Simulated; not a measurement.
LaN: the effect of functional

The system is LaN.

```
La N
1.0
     4.48801    0.00000    0.00000
     0.00000    4.48801    0.00000
     0.00000    0.00000    3.78098
La N
2 2
Direct
  0.00000 0.50000 0.73851
  0.50000 0.00000 0.26149
  0.00000 0.00000 0.00000
  0.50000 0.50000 0.00000
```

The cell comes from a database or a generator and needn't be the stable form of this composition.

The cell isn't the ideal one: volume scaled by 1.02.

Alike in all runs:

* Program: an electronic-structure code
* Task: single point
* Potentials or basis: built-in PAW
* k mesh: 6 × 6 × 7
* Occupations: fermi-dirac, width 0.05 eV
* Spin: no spin polarisation

```tsv
functional	cutoff	gap on the mesh (eV)	pressure (GPa)	largest force (eV/Å)
r2SCAN	500 eV (not typed: the program's choice for these potentials)	?	?	?
LDA	420 eV (not typed: the program's choice for these potentials)	1.57	-8.5	0.46
PBEsol	420 eV (not typed: the program's choice for these potentials)	1.59	-6.1	0.37
```

Q: What does the run with functional r2SCAN give?

A: gap on the mesh 2.00 eV; pressure -3.1 GPa; largest force 0.21 eV/Å.

Caveats: odd divisions of the mesh miss points on the zone boundary, where band edges often lie, so the gap on the mesh can be too wide; spin-orbit coupling is left out, which moves the levels of the heavy elements; the PAW data sets come from PBE, with cores solved anew for the run's functional, which leaves a small shift of forces and pressure; the magnetic or orbital state may not be the lowest (some runs).

A k mesh can miss the band edges.

Wall time of the runs with 4 atoms in the input: PBEsol single point, 6 s; LDA single point, 6.5 s; r2SCAN single point, 12 s. They ran on one thread of Intel Xeon at 2.3 GHz. Launch command: `dft run input.yaml --threads 1 --pin off --max-ram 3584MiB --backend cpu --events-out ev --progress --plain --runs-dir out`. Each time covers all that its run computed. The hosts were shared with other jobs. The program was a development build.
